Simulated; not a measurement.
## Strain response of CsAu

The calculation used an electronic-structure code, DFT r2SCAN, scalar-relativistic, plane waves, PAW. (500 eV cutoff, 6×6×6 k-mesh, Gaussian smearing of 0.02 eV, no spin polarisation)

The relaxed crystal:

```
CELL_PARAMETERS angstrom
4.27489 0.00000 0.00000
0.00000 4.27489 0.00000
0.00000 0.00000 4.27489
ATOMIC_POSITIONS crystal
Cs 0.50000 0.50000 0.50000
Au 0.00000 0.00000 0.00000
```

Deformation: biaxial strain in the a-b plane, with the length and tilt of c and the atoms relaxed, all within the symmetry that the strain leaves. Energies are extrapolated to zero smearing. Gaps are generalised Kohn–Sham gaps over the whole zone.

Spin-orbit coupling is left out, which matters for the bands and energies of heavy elements.

```tsv
strain (%)	ΔE (meV/atom)	a (Å)	b (Å)	c (Å)	gap (eV)
-3.0	5.3	4.147	4.147	4.393	1.19
-2.0	2.3	4.189	4.189	4.353	1.24
-1.0	0.6	4.232	4.232	4.314	1.28
+0.0	0.0	4.275	4.275	4.275	1.32
+1.0	0.6	4.318	4.318	4.239	1.32
+2.0	2.3	4.360	4.360	4.205	1.32
+3.0	5.1	4.403	4.403	4.173	1.31
```

Problem. What stiffness (1/V) d²E/dε² at zero strain does a cubic fit over all points give?

Solution. A cubic fit gives (1/V) d²E/dε² = 47 GPa at zero strain (twice the biaxial modulus).

Problem. How does the free axis c answer a small strain?

Solution. Between the innermost points its strain is -0.87 times the applied one.

Problem. How fast does the gap move with strain on either side?

Solution. 35 meV per percent on the compressed side and 2 meV per percent on the stretched side; it is indirect at -1.0 %, indirect at zero and indirect at +1.0 %.

Cost: 14 of the runs behind this (inputs of 2 atoms) took 4.2 to 18 s of wall time each (median 10 s), on one thread of Intel Xeon Platinum 8488C (Sapphire Rapids). Among them: r2SCAN single point, 4.2 s; r2SCAN cell relaxation (6 runs), 17 to 18 s each. Launch command: `dft run input.yaml --threads 1 --pin off --max-ram 2560MiB --backend cpu --events-out ev --progress --plain --runs-dir out`. Each time covers all that its run computed. The hosts were shared, so the times are rough. The program was a development build.
